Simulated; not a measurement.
# Calculated gradients around a point defect for Li2S with nitrogen replacing S

Defect: nitrogen replacing S, cell charge -1, 24 atoms; a supercell of Li2S (antifluorite type, Fm-3m) built from a computed structure from the Materials Project (it need not be an observed phase), with the ions relaxed around the defect (PBE).

Space group Fm-3m (No. 225); a = 11.3407 Å.

| site | Wyckoff | site symmetry | x | y | z |
| --- | --- | --- | --- | --- | --- |
| Li1 | 32f | .3m | 0.3719 | 0.3719 | 0.3719 |
| Li4 | 32f | .3m | 0.8895 | 0.6105 | 0.6105 |
| N | 4a | m-3m | 0.0000 | 0.0000 | 0.0000 |
| S18 | 24d | m.mm | 0.2500 | 0.2500 | 0.0000 |
| S24 | 4b | m-3m | 0.5000 | 0.5000 | 0.5000 |

One atom of each set is listed; the run and its k-mesh use a cell of 24 atoms with edges of 8.02, 8.02, 8.02 Å.

The numbers come from a DFT calculation (PBE, plane waves and PAW, scalar-relativistic, 420 eV cutoff, Γ-centred 3×3×3 k-points, Fermi–Dirac smearing 0.01 eV, cell charge -1).

Conventions: |V_zz| ≥ |V_yy| ≥ |V_xx|, η = (V_xx − V_yy)/V_zz, C_Q = eQV_zz/h.

Moments used: Q(14N) = 20.44 mb; Q(7Li) = -40.10 mb; Q(33S) = -69.40 mb.

Question: List the sites by distance from the defect with their parameters.

Answer: The run is not spin-polarised.

```
site  atoms alike  distance (Å)  V_zz (10²¹ V/m²)     η  C_Q (MHz)
   N            1          0.00              0.00     –          0
 Li4            8          2.17             -0.25  0.00      0.243
 S18            6          4.01              1.70  0.58      -2.85
 Li1            8          4.69             0.022  0.00     -0.021
 S24            1          5.67              0.00     –          0
```

In the pure host every site is cubic and has no gradient, so all of these come from the defect and its images; values under about 0.05 can also be noise of the relaxation.

The impurity has 8 Li at 2.17 Å.

The defect repeats with the cell of 24 atoms, so it feels its images. S18, Li1 and S24 lie about as near to a second image as to the first, so V_zz and η there (zeros too) aren't those beside a lone defect. The relaxation keeps the site symmetry m-3m of the start, so the impurity can't leave its site; a start off the site could end lower. A uniform background compensates the cell's charge. With these PAW files V_zz is typically within 2 to 3 % of all-electron values, but misses above 10 % occur on Li.

A run of the calculation behind this (24 atoms in its input) took 32 s of wall time on one thread of Arm Neoverse V1. Command: `dft run input.yaml --threads 1 --pin off --max-ram 2560MiB --backend cpu --events-out ev --progress --plain --runs-dir out`. The machine was shared, so the time is rough. The program was a development build.
